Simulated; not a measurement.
**CdTe: from supercell energies to defect levels (Au on the Cd site)**

Level of theory: DFT r2SCAN, scalar-relativistic, plane waves, PAW. (500 eV cutoff, 2×2×2 k-mesh, shifted by half a step, Gaussian smearing of 0.01 eV, collinear spin in charge 0 alone)

Host crystal, relaxed:

```xyz
2
Lattice="0.0000 3.2788 3.2788 3.2788 0.0000 3.2788 3.2788 3.2788 0.0000" Properties=species:S:1:pos:R:3 pbc="T T T"
Cd    0.0000    0.0000    0.0000
Te    4.9183    4.9183    4.9183
```

The Au on the Cd site was set at (0.000, 0.000, 0.000) of the host cell, in a supercell of 32 sites (1128 Å³), relaxed at fixed cell in each charge q, from a start with the atoms near it displaced at random. The host's Kohn–Sham gap is 1.17 eV and its static dielectric constant 10.7 (mean). For each charge: the supercell's free energy over the neutral one with q electrons exchanged at the valence band top, F(q) − F(0) + qE_v; the image-charge term; and the term that aligns the potential far from the defect with the host's.

With moments and this functional the run may sit in a state above the lowest one. Spin-orbit coupling is left out, which matters for the bands and energies of heavy elements.

| q | F(q) − F(0) + qE_v (eV) | image charge (eV) | alignment (eV) |
| --- | --- | --- | --- |
| 0 | 0.000 | 0.000 | 0.000 |
| -1 | 0.074 | 0.186 | -0.011 |

**Question.** Add the terms and find the levels between neighbouring charges, ε(q/q′) = [A(q′) − A(q)]/(q − q′), with and without the two corrections.

**Answer.** A(q): 0.000 eV for 0, 0.249 eV for -1.
```
 level corrected (eV over E_v) uncorrected (eV)
(0/-1)                     0.25              0.07
```

As a check, a point charge in a simple cubic cell of this volume has q²αe²/(2εL) = 0.183 q² eV (e² = 14.40 eV Å, α = 2.837, L = 10.41 Å); the shape of the real cell can change it somewhat. The term grows as q², so it pushes donor levels down and acceptor levels up. The program doubts the alignment for q = -1, so levels beside it are uncertain by about that term.

**Question.** Which of these charges is lowest with the Fermi level at the valence band top, at mid-gap and at the conduction band bottom?

**Answer.** The line A(q) + qE_F that lies lowest gives the charge: 0 at E_F = 0.00 eV, -1 at E_F = 0.58 eV, -1 at E_F = 1.17 eV. In charge 0 the cell has partly filled levels, from a carrier spread over the host's bands, a defect level that the small cell broadens into a band, or a degenerate defect level, so the levels beside it are doubtful. Charges beyond those computed could lie lower near the band edges.

**Question.** The neutral defect forms at 1.96 eV with atoms taken from and returned to the elements. What are the formation energies at those three Fermi levels, and what share of sites would hold the defect at 1200 K with E_F at mid-gap, if the host still stood at that temperature?

**Answer.** E_f = E_f(0) + A(q) + qE_F = 1.96, 1.62, 1.04 eV. In the dilute limit the share is exp(−E_f/k_BT) = exp(−1.623/0.1034) = 1.5×10⁻⁷, leaving out degeneracy and vibrational entropy. Both elements stand at their elemental potentials, a limit that the host or competing compounds often put out of reach. The small cell and the narrow Kohn–Sham gap leave errors of tenths of an eV or more, which change the share by orders of magnitude.

Cost: 3 runs of about 2.1 core-hours in all, on Intel Xeon Platinum 8259CL (Skylake/Cascade Lake) (shared hosts).